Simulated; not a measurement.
One structure, 3 elements: Al3Ni2, Al3Pd2, Al3Pt2

Plane-wave DFT with scalar-relativistic PAW potentials, cutoff 500 eV, Γ-centred meshes chosen by cell and gap, Gaussian smearing with energies taken to zero width. Every cell was relaxed (cell and atoms) in a run of its own, within the symmetry of its start. Functional: r2SCAN.

All members share space group P-3m1 and the same sites; only the element on one set of sites changes (Ni, Pd, Pt). Members needn't be the stable form of their composition. Energies over the elements, where given, are against the elements' standard states in the same functional (H₂, N₂, O₂ and halogens uncorrected, Hg as a solid). The first member:

Space group P-3m1 (No. 164). a = 4.007 Å, b = 4.007 Å, c = 4.862 Å, α = 90.00°, β = 90.00°, γ = 120.00°
```csv
atom,site,symmetry,x,y,z
Al,1a,-3m.,0.0000,0.0000,0.0000
Al,2d,3m.,0.3333,0.6667,0.6484
Ni,2d,3m.,0.3333,0.6667,0.1462
```

| compound | V (Å³/atom) | a (Å) | c (Å) | energy over elements (eV/atom) |
| --- | --- | --- | --- | --- |
| Al3Ni2 | 13.52 | 4.007 | 4.862 | -0.641 |
| Al3Pt2 | 15.94 | 4.212 | 5.185 | -1.080 |

Question: Predict the member with Pd.

Answer: V (Å³/atom) 15.90, a (Å) 4.218, c (Å) 5.158, energy over elements (eV/atom) -0.805. Interpolating linearly in period between Ni and Pt would give 14.73 Å³/atom (7.4 % too small), with -0.861 eV/atom over the elements. Over the whole series the volume grows at each step down the group; all are metallic on the mesh; binding against the elements strengthens. Pt is hardly larger than Pd here (15.94 against 15.90 Å³/atom), as one expects from the lanthanide contraction and relativistic shrinking of 6s.

Spin-orbit coupling is left out, which matters for the bands of heavy elements. Spin polarisation was left out, and a magnetic state may lie lower.

Time and hardware: 7 timed runs behind this took 4.1 s to 4.4 min of wall time each (median 40 s), on one thread of various Arm Neoverse and Intel Xeon processors (where recorded). Launch command of the longest: `dft run input.yaml --threads 1 --pin off --max-ram 2560MiB --backend cpu --events-out ev --progress --plain --runs-dir out`. Some hosts were shared with other jobs. The program was a development build.
